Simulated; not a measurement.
The following input was run with an electronic-structure code.

```yaml
crystal:
  lattice:
    - [9.39, 0.0, 0.0]
    - [0.0, 2.93, 0.0]
    - [0.0, 0.0, 4.89]
  atoms:
    - { symbol: V, position: [0.143, 0.25, 0.088], spin: 0.88 }
    - { symbol: V, position: [0.857, 0.75, 0.912], spin: 0.88 }
    - { symbol: V, position: [0.357, 0.75, 0.588], spin: 0.88 }
    - { symbol: V, position: [0.643, 0.25, 0.412], spin: 0.88 }
    - { symbol: O, position: [0.765, 0.25, 0.106] }
    - { symbol: O, position: [0.235, 0.75, 0.894] }
    - { symbol: O, position: [0.735, 0.75, 0.606] }
    - { symbol: O, position: [0.265, 0.25, 0.394] }
    - { symbol: O, position: [0.987, 0.25, 0.773] }
    - { symbol: O, position: [0.013, 0.75, 0.227] }
    - { symbol: O, position: [0.513, 0.75, 0.273] }
    - { symbol: O, position: [0.487, 0.25, 0.727] }
basis:
  ecutwfc: 420
kpoints:
  mp_grid: { grid: [4, 12, 8] }
hamiltonian:
  xc: pbe
scf:
  occupations: { method: gaussian, width: 0.1 }
output:
  forces: true
  stress: true
  eigenvalues: true
  populations: true
magnetization:
  spin_polarized: true
```

Command:
```bash
dft run input.yaml --threads 2 --pin off --max-ram 5120MiB --backend cpu --events-out ev --progress --plain --runs-dir out
```

Computed with DFT PBE, scalar-relativistic, plane waves, PAW.

From the run's log, abridged:

```
Pseudopotentials: kind: paw
Pseudopotential: V, paw, valence charge 13, recommended cutoff 420 eV (normal)
Pseudopotential: O, paw, valence charge 6, recommended cutoff 420 eV (normal)
Functional definition: PBE
Crystal: 12 atoms, lattice volume = 134.537 Å³
Basis set: ecut = 420 eV, 2607 PW (Γ), exchange–correlation on 128×40×72 points (8 copies of the dense FFT grid, shifted against one another)
Bands: 64, of which v1, the nominal top of the filled ones, is band 50 counted from 1 (49 counted from 0)
Symmetry: 8 space group operations
Space group: Pnma (ITA 62), of the structure as read, at distance tolerance 5.1e-5 Å
Magnetic group: BNS 62.441 (UNI 539), of the structure as read, at distance tolerance 5.1e-5 Å
k-points: 105 of 384
Initial density: superposition of atomic densities (chi_scale 0.1, normalization cell, long waves kept (reshape's long-wave potential 0.04 eV rms))
Starting moments: Σ|m| = 3.52 μB on 4 of 12 sites
Initial wavefunctions: pseudopotential atomic-orbital guess
Functional: x = pbe(κ = 0.804, μ = 0.21951497), c = pbe(β = 0.06672455)
SCF iter   1: F=—  HF=-16196.344983 eV  |F-HF|=—  |Δ(HF+E_count)|=         —  Δρ=3.68e-2 (↑3.68e-2 ↓2.78e-2) dr2=4.23e0  dr2_m=4.42e-1  M=4.000 μB ∫|m|=4.664 μB  β_m=0.30  ethr=3.10e-3  ⟨swp⟩=4.8  Hψ=45680  notcnv=0
Mixer restart at iter 1: flushing history
spin=Collinear: Kerker preconditioning applied to the charge; magnetization (m = ρ↑ − ρ↓) channel mixes plain (no charge-response kernel on spin).
SCF iter   2: F=—  HF=-16196.192388 eV  |F-HF|=—  |Δ(HF+E_count)|=   1.53e-1  Δρ=2.65e-2 (↑2.65e-2 ↓1.99e-2) dr2=2.47e0  dr2_m=2.41e-1  M=4.000 μB ∫|m|=4.758 μB  β_m=0.64  ethr=3.10e-3  ⟨swp⟩=2.0  Hψ=16876  notcnv=0  defer=1336
SCF iter   3: F=—  HF=-16196.016595 eV  |F-HF|=—  |Δ(HF+E_count)|=   1.76e-1  Δρ=1.19e-2 (↑1.19e-2 ↓1.05e-2) dr2=9.86e-1  dr2_m=1.06e-2  M=4.000 μB ∫|m|=5.046 μB  β_m=0.63  ethr=2.47e-3  ⟨swp⟩=2.0  Hψ=20259  notcnv=0  defer=1336
SCF iter   4: F=—  HF=-16195.791081 eV  |F-HF|=—  |Δ(HF+E_count)|=   2.26e-1  Δρ=5.55e-3 (↑5.55e-3 ↓4.15e-3) dr2=1.44e-1  dr2_m=4.04e-3  M=4.000 μB ∫|m|=5.148 μB  β_m=0.81  ethr=9.86e-4  ⟨swp⟩=2.7  Hψ=22414  notcnv=0  defer=1425
SCF iter   5: F=—  HF=-16195.845449 eV  |F-HF|=—  |Δ(HF+E_count)|=         —  Δρ=2.63e-3 (↑2.58e-3 ↓2.63e-3) dr2=3.66e-2  dr2_m=1.39e-4  M=4.000 μB ∫|m|=5.138 μB  β_m=0.81  ethr=1.44e-4  ⟨swp⟩=2.5  Hψ=24353  notcnv=0  defer=1452
SCF iter   6: F=—  HF=-16195.859286 eV  |F-HF|=—  |Δ(HF+E_count)|=   1.38e-2  Δρ=8.20e-4 (↑7.83e-4 ↓8.20e-4) dr2=5.25e-3  dr2_m=1.02e-4  M=4.000 μB ∫|m|=5.128 μB  β_m=0.91  ethr=3.66e-5  ⟨swp⟩=2.1  Hψ=21293  notcnv=0  defer=1452
SCF iter   7: F=—  HF=-16195.862703 eV  |F-HF|=—  |Δ(HF+E_count)|=   3.42e-3  Δρ=4.79e-4 (↑4.56e-4 ↓4.79e-4) dr2=1.49e-3  dr2_m=1.85e-5  M=4.000 μB ∫|m|=5.121 μB  β_m=0.95  ethr=5.25e-6  ⟨swp⟩=2.0  Hψ=17882  notcnv=0  defer=1452
SCF iter   8: F=—  HF=-16195.863283 eV  |F-HF|=—  |Δ(HF+E_count)|=   5.80e-4  Δρ=2.47e-4 (↑2.47e-4 ↓1.63e-4) dr2=1.82e-4  dr2_m=3.52e-6  M=4.000 μB ∫|m|=5.112 μB  β_m=0.91  ethr=1.49e-6  ⟨swp⟩=2.0  Hψ=19878  notcnv=0  defer=1452
SCF iter   9: F=—  HF=-16195.863415 eV  |F-HF|=—  |Δ(HF+E_count)|=   1.32e-4  Δρ=6.80e-5 (↑6.80e-5 ↓5.63e-5) dr2=3.40e-5  dr2_m=1.18e-7  M=4.000 μB ∫|m|=5.111 μB  β_m=0.95  ethr=1.82e-7  ⟨swp⟩=2.0  Hψ=18832  notcnv=0  defer=1452
SCF iter  10: F=—  HF=-16195.863415 eV  |F-HF|=—  |Δ(HF+E_count)|=   6.69e-8  Δρ=2.71e-5 (↑2.71e-5 ↓1.92e-5) dr2=5.64e-6  dr2_m=7.56e-8  M=4.000 μB ∫|m|=5.111 μB  β_m=0.98  ethr=3.40e-8  ⟨swp⟩=2.3  Hψ=20790  notcnv=0  defer=1452
SCF iter  11: F=—  HF=-16195.863415 eV  |F-HF|=—  |Δ(HF+E_count)|=   4.92e-8  Δρ=9.01e-6 (↑8.66e-6 ↓9.01e-6) dr2=9.32e-7  dr2_m=3.20e-9  M=4.000 μB ∫|m|=5.111 μB  β_m=0.99  ethr=5.64e-9  ⟨swp⟩=2.0  Hψ=18002  notcnv=0  defer=1452
SCF iter  12: F=—  HF=-16195.863415 eV  |F-HF|=—  |Δ(HF+E_count)|=   4.67e-8  Δρ=4.54e-6 (↑4.54e-6 ↓2.43e-6) dr2=6.31e-8  dr2_m=3.15e-9  M=4.000 μB ∫|m|=5.111 μB  β_m=0.99  ethr=9.32e-10  ⟨swp⟩=2.0  Hψ=18700  notcnv=0  defer=1452
SCF iter  13: F=-16195.863415 eV  HF=-16195.863415 eV  |F-HF|=2.59e-8  |Δ(HF+E_count)|=   1.72e-8  Δρ=2.44e-6 (↑2.44e-6 ↓1.97e-6) dr2=3.20e-8  dr2_m=1.51e-10  M=4.000 μB ∫|m|=5.111 μB  ethr=6.31e-11  ⟨swp⟩=7.8  Hψ=54912  notcnv=0
SCF 1 converged in 13 iterations: F = -16195.863415 eV  dr2 = 3.20e-8
SCF converged after 13 iterations
Magnetization: 4.0000 μB (52.0000 up, 48.0000 down)
Absolute magnetization: 5.1113 μB (∫|ρ↑−ρ↓|, with the PAW one-centre terms)
Spin contamination: 0.1039 ħ² per cell (⟨S²⟩ above its minimum at these occupations)
Per-site moments (μB) at R_I (Å): [(0.84427591, 0.77736135), (0.84427591, 0.77736135), (0.84427591, 0.77736135), (0.84427591, 0.77736135), (-0.06957926, 0.77736135), (-0.06957926, 0.77736135), (-0.06957926, 0.77736135), (-0.06957926, 0.77736135), (-0.05638592, 0.83507965), (-0.05638592, 0.83507965), (-0.05638592, 0.83507965), (-0.05638592, 0.83507965)]
Free energy (F): -16195.863415 eV
Harris-Foulkes:  -16195.863415 eV  (|F-HF|=2.59e-8)
Internal energy: -16195.827371 eV  (E = F + TS)
E sigma→0 (E₀):  -16195.845393 eV
Entropy (-TS):   -0.036044 eV (-3.004 meV/atom)
Fermi energy:    8.758755 eV
--- Per-component energies (eV) ---
  E_band       = -1077.260246
  E_kinetic    = 2717.095594
  E_local      = -8193.103881  (includes V_loc(G=0)·N_el)
  E_nonlocal   = 184.444995
  E_hartree    = 3335.558737
  E_xc         = -1104.961927
  E_vxc        = -1404.927218  (∫ρ·V_xc dr)
  E_paw        = -5700.054186  (= ΣΔE_a)
  E_vpaw       = -1051.898780  (= ΣTr[D̂ρ^β])
  E_aug_tail   = 0.020404  (compensation charges beyond the density's cutoff)
  E_ewald      = -7434.827107
  E_smearing   = -0.036044  (= −TS)
--- Forces (eV/Å), atoms counted from 1 ---
  atom   1  V     -2.52050506     0.00000000     0.64606367
  atom   2  V      2.52050506     0.00000000    -0.64606367
  atom   3  V      2.52050506     0.00000000     0.64606367
  atom   4  V     -2.52050506     0.00000000    -0.64606367
  atom   5  O     -0.14719552     0.00000000     0.25396182
  atom   6  O      0.14719552     0.00000000    -0.25396182
  atom   7  O      0.14719552     0.00000000     0.25396182
  atom   8  O     -0.14719552     0.00000000    -0.25396182
  atom   9  O     -1.33978545     0.00000000     1.74056629
  atom  10  O      1.33978545     0.00000000    -1.74056629
  atom  11  O      1.33978545     0.00000000     1.74056629
  atom  12  O     -1.33978545     0.00000000    -1.74056629
--- Stress (GPa, compression-positive) ---
      -14.621644       0.000000       0.000000
        0.000000     -17.790689       0.000000
        0.000000       0.000000      -8.366375
  P = ⅓ Tr σ = -13.5929 GPa (-135.929 kbar)
--- Band table (eV; the first three rows and the last of 210) ---
  k-point 0 ↑: bands = ["-57.2112", "-57.2059", "-57.2038", "-57.1984", "-31.0416", "-31.0403", "-31.0338", "-31.0002", "-30.9887", "-30.9708", "-30.9586", "-30.9280", "-30.9273", "-30.9154", "-30.9153", "-30.9027", "-10.7112", "-10.3787", "-9.9127", "-9.8268", "-9.1689", "-8.8284", "-8.4416", "-8.4279", "1.8520", "2.1664", "2.4157", "2.5908", "3.1422", "3.5093", "3.7342", "3.7567", "3.7606", "3.7960", "3.8478", "4.2157", "4.9861", "5.4695", "5.5948", "5.6237", "5.8157", "6.1362", "6.5710", "6.6586", "6.8070", "6.8858", "7.0400", "7.5030", "8.2152", "8.4045", "8.4145", "8.7104", "8.7237", "8.7461", "8.7593", "8.9356", "9.1861", "9.4121", "10.0477", "10.2442", "10.8230", "11.4498", "12.0525", ...
  k-point 1 ↑: bands = ["-57.2110", "-57.2061", "-57.2036", "-57.1986", "-31.0423", "-31.0421", "-31.0309", "-30.9992", "-30.9895", "-30.9765", "-30.9532", "-30.9276", "-30.9275", "-30.9159", "-30.9148", "-30.9032", "-10.6809", "-10.3583", "-9.9482", "-9.8469", "-9.1355", "-8.8275", "-8.4600", "-8.4514", "1.8765", "2.2205", "2.3950", "2.5598", "3.1591", "3.5541", "3.7262", "3.7513", "3.7991", "3.8091", "3.8501", "4.2845", "4.9880", "5.4908", "5.5943", "5.6297", "5.7999", "6.0305", "6.5342", "6.6740", "6.6881", "6.8678", "7.0397", "7.3644", "8.2582", "8.3988", "8.4216", "8.6605", "8.7254", "8.7498", "8.8504", "8.9113", "9.2671", "9.3960", "10.0062", "10.2226", "10.8655", "11.4971", "12.0480", ...
  k-point 2 ↑: bands = ["-57.2104", "-57.2067", "-57.2030", "-57.1992", "-31.0450", "-31.0436", "-31.0253", "-30.9968", "-30.9930", "-30.9841", "-30.9455", "-30.9286", "-30.9261", "-30.9173", "-30.9134", "-30.9045", "-10.5950", "-10.2998", "-10.0404", "-9.9073", "-9.0506", "-8.8245", "-8.5106", "-8.5105", "1.9468", "2.3318", "2.3398", "2.4972", "3.2430", "3.6963", "3.7107", "3.7360", "3.8099", "3.8529", "3.8769", "4.4787", "4.9852", "5.4452", "5.5459", "5.6800", "5.7634", "5.9624", "6.3886", "6.4069", "6.7048", "6.8244", "7.0034", "7.0326", "8.3203", "8.4122", "8.4720", "8.5736", "8.6454", "8.8287", "8.8458", "9.0713", "9.3407", "9.4488", "9.9009", "10.1714", "10.9754", "11.6362", "12.0446", ...
  k-point 104 ↓: bands = ["-56.0396", "-56.0396", "-56.0396", "-56.0396", "-30.0649", "-30.0649", "-30.0649", "-30.0649", "-29.8591", "-29.8591", "-29.8591", "-29.8591", "-29.8013", "-29.8013", "-29.8013", "-29.8013", "-9.9118", "-9.9118", "-9.9118", "-9.9118", "-8.6833", "-8.6833", "-8.6833", "-8.6833", "2.5671", "2.5671", "2.5671", "2.5671", "3.2819", "3.2819", "3.2819", "3.2819", "4.0333", "4.0333", "4.0333", "4.0333", "5.4069", "5.4069", "5.4069", "5.4069", "5.5517", "5.5517", "5.5517", "5.5517", "6.6512", "6.6512", "6.6512", "6.6512", "9.7198", "9.7198", "9.7198", "9.7198", "10.4021", "10.4021", "10.4021", "10.4021", "10.6189", "10.6189", "10.6189", "10.6189", "11.9351", "11.9351", "11. ...
--- Löwdin populations: 12 sites ---
  site symbol q [e]    m [muB]
     0      V     11.6302     1.1465
     1      V     11.6302     1.1465
     2      V     11.6302     1.1465
     3      V     11.6302     1.1465
     4      O      6.6376    -0.0889
     5      O      6.6376    -0.0889
     6      O      6.6376    -0.0889
     7      O      6.6376    -0.0889
     8      O      6.6419    -0.0667
     9      O      6.6419    -0.0667
    10      O      6.6419    -0.0667
    11      O      6.6419    -0.0667
  spilling = 0.003614 (of n_electrons = 100.000000)
```

The run converged.

The run took 74 s on 2 threads of Intel(R) Xeon(R) 6975P-C (Granite Rapids), on a shared host, peak memory 1.3 GiB.

Moments started parallel, and an antiferromagnetic order may lie lower.